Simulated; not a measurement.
A run on AlNi that went wrong

Intended: AlNi, r2SCAN, plane waves and PAW. The input:

```yaml
crystal:
  lattice:
    - [1.938694, -1.95319015, 0.0]
    - [1.938694, 1.95319015, 0.0]
    - [0.0, 0.0, 3.0994300413]
  atoms:
    - { symbol: Al, position: [0.0, 0.0, 0.0] }
    - { symbol: Ni, position: [0.5, 0.5, 0.5] }
basis:
  ecutwfc: 500
kpoints:
  mp_grid: { grid: [16, 16, 14] }
hamiltonian:
  xc: PW91x
scf:
  occupations: { method: gaussian, width: 0.1 }
output:
  forces: true
  stress: true
  eigenvalues: true
```

Command:

```bash
dft run input.yaml --threads 1 --pin off --max-ram 2560MiB --backend cpu --events-out ev --progress --plain --runs-dir out
```

Output, shortened:

```text
Error: YAML parse error: error: line 14 column 7: hamiltonian.xc: unknown variant `PW91x`, expected one of `lda`, `lda-pw`, `pw92`, `pbe`, `pbesol`, `rpbe`, `revpbe`, `blyp`, `pbe0`, `revpbe0`, `b3lyp`, `b3lyp5`, `hse06`, `wpbeh`, `hiss`, `lc_wpbe`, `cam_b3lyp`, `hf`, `r2scan`, `r2scanh`, `r2scan0`, `r2scan50`
  --> <input>:14:7
   |
12 |   mp_grid: { grid: [16, 16, 14] }
13 | hamiltonian:
14 |   xc: PW91x
   |       ^ hamiltonian.xc: unknown variant `PW91x`, expected one of `lda`, `lda-pw`, `pw92`, `pbe`, `pbesol`, `rpbe`, `revpbe`, `blyp`, `pbe0`, `revpbe0`, `b3lyp`, `b3lyp5`, `hse06`, `wpbeh`, `hiss`, `lc_wpbe`, `cam_b3lyp`, `hf`, `r2scan`, `r2scanh`, `r2scan0`, `r2scan50`
15 | scf:
16 |   occupations: { method: gaussian, width: 0.1 }
   |
```

Problem. What is wrong, and how is it cured?

Solution. The fault is a functional's name that the program doesn't know. The name isn't in the program's list. The cure is a listed name.

Fix:

```diff
 hamiltonian:
-  xc: PW91x
+  xc: r2scan
```

With the mended input the run converges and gives no gap, a pressure of 0.56 GPa.

Time of the mended run: 70 s on 1 thread of Intel(R) Xeon(R) Processor @ 2.50GHz (Skylake/Cascade Lake) (shared host), peak memory 0.57 GiB.